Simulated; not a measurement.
# How much do the gradients of RbAl₁₁O₁₇ depend on the method?

Cell: a Materials Project structure (computed, not necessarily an observed phase), taken as it stands.

```
Rb Al O
1.0
     5.59268    0.00000    0.00000
    -2.79634    4.84340    0.00000
     0.00000    0.00000   22.83821
Rb Al O
2 22 34
Direct
  0.66667 0.33333 0.25000
  0.33333 0.66667 0.75000
  0.83267 0.66533 0.39482
  0.83267 0.66533 0.10518
  0.66667 0.33333 0.67493
  0.66667 0.33333 0.52487
  0.66667 0.33333 0.82507
  0.00000 0.00000 0.50000
  0.00000 0.00000 0.00000
  0.66667 0.33333 0.97513
  0.33467 0.16733 0.10518
  0.33467 0.16733 0.39482
  0.83267 0.16733 0.10518
  0.83267 0.16733 0.39482
  0.16733 0.83267 0.89482
  0.16733 0.83267 0.60518
  0.66533 0.83267 0.89482
  0.33333 0.66667 0.17493
  0.33333 0.66667 0.32507
  0.33333 0.66667 0.02487
  0.33333 0.66667 0.47513
  0.66533 0.83267 0.60518
  0.16733 0.33467 0.89482
  0.16733 0.33467 0.60518
  0.84327 0.68654 0.54913
  0.84327 0.68654 0.95087
  0.50143 0.49857 0.35654
  0.50143 0.49857 0.14346
  0.66667 0.33333 0.75000
  0.31346 0.15673 0.54913
  0.00000 0.00000 0.63991
  0.66667 0.33333 0.44538
  0.66667 0.33333 0.05462
  0.00000 0.00000 0.86009
  0.00000 0.00000 0.36009
  0.00000 0.00000 0.13991
  0.99714 0.49857 0.14346
  0.99714 0.49857 0.35654
  0.31346 0.15673 0.95087
  0.15673 0.84327 0.04913
  0.15673 0.84327 0.45087
  0.50143 0.00286 0.35654
  0.50143 0.00286 0.14346
  0.49857 0.99714 0.64346
  0.49857 0.99714 0.85654
  0.84327 0.15673 0.54913
  0.84327 0.15673 0.95087
  0.68654 0.84327 0.45087
  0.68654 0.84327 0.04913
  0.00286 0.50143 0.85654
  0.33333 0.66667 0.94538
  0.33333 0.66667 0.25000
  0.00286 0.50143 0.64346
  0.33333 0.66667 0.55462
  0.49857 0.50143 0.64346
  0.49857 0.50143 0.85654
  0.15673 0.31346 0.45087
  0.15673 0.31346 0.04913
```

Atoms are numbered from 1 in the order listed; like atoms form one site, named after its first atom.

First run. All values are calculated (DFT, PBE, plane waves and PAW, scalar-relativistic, 420 eV cutoff, Γ-centred 5×5×1 k-points, Fermi–Dirac smearing 0.02 eV), not measured.

| site | atom | V_zz (10²¹ V/m²) | η |
| --- | --- | --- | --- |
| Rb | 1 | -7.88 | 0.00 |
| Al3 | 3 | 1.53 | 0.56 |
| Al5 | 5 | -2.30 | 0.00 |
| Al6 | 6 | 0.76 | 0.00 |
| Al8 | 8 | 0.29 | 0.00 |
| O25 | 25 | 3.63 | 0.17 |
| O27 | 27 | -4.71 | 0.60 |
| O29 | 29 | 4.54 | 0.00 |
| O31 | 31 | -2.64 | 0.00 |
| O32 | 32 | 3.55 | 0.00 |

Second run. The same atoms and settings, except that the functional is r2SCAN and the cutoff is 500 eV.

**Question.** Given the first result, estimate the second.

**Answer.** 

```json
{"site": "Rb", "atom": "1", "V_zz": "-8.19", "η": "0.00", "change of V_zz": "-0.31"}
{"site": "Al3", "atom": "3", "V_zz": "1.50", "η": "0.55", "change of V_zz": "-0.03"}
{"site": "Al5", "atom": "5", "V_zz": "-2.25", "η": "0.00", "change of V_zz": "+0.05"}
{"site": "Al6", "atom": "6", "V_zz": "0.73", "η": "0.00", "change of V_zz": "-0.03"}
{"site": "Al8", "atom": "8", "V_zz": "0.30", "η": "0.00", "change of V_zz": "+0.01"}
{"site": "O25", "atom": "25", "V_zz": "3.62", "η": "0.18", "change of V_zz": "-0.01"}
{"site": "O27", "atom": "27", "V_zz": "-4.68", "η": "0.58", "change of V_zz": "+0.03"}
{"site": "O29", "atom": "29", "V_zz": "4.20", "η": "0.00", "change of V_zz": "-0.34"}
{"site": "O31", "atom": "31", "V_zz": "-2.54", "η": "0.00", "change of V_zz": "+0.10"}
{"site": "O32", "atom": "32", "V_zz": "3.52", "η": "0.00", "change of V_zz": "-0.03"}
```

The largest change of V_zz is on O29, from 4.54 to 4.20. In per cent, |V_zz| changes by +4 on Rb, -4 to -2 on Al, -8 to 0 on O (all sites that start above 0.5).

Without spin–orbit coupling (the program notes it for Rb) the gradients can shift by some per cent, and by up to a factor of two, as the program warns.
For the first run: At this cell the PBE pressure is 6 GPa, so with PBE the cell would grow if it were relaxed. The entry's cell may itself be off. The largest force is 0.4 eV/Å, so the atoms aren't at the calculated equilibrium and relaxing them would move these values.
For the second run: With these PAW files V_zz is typically within 2 to 3 % of all-electron values, but misses above 10 % occur on Al.

Of two timed runs behind this (inputs of 58 atoms), the shorter took 77 s of wall time and the longer 2.5 min, on one thread of Arm Neoverse V2. Launch command: `dft run input.yaml --threads 1 --pin off --max-ram 2560MiB --backend cpu --events-out ev --progress --plain --runs-dir out`. The hosts were shared, so the times are rough. The program was a development build.
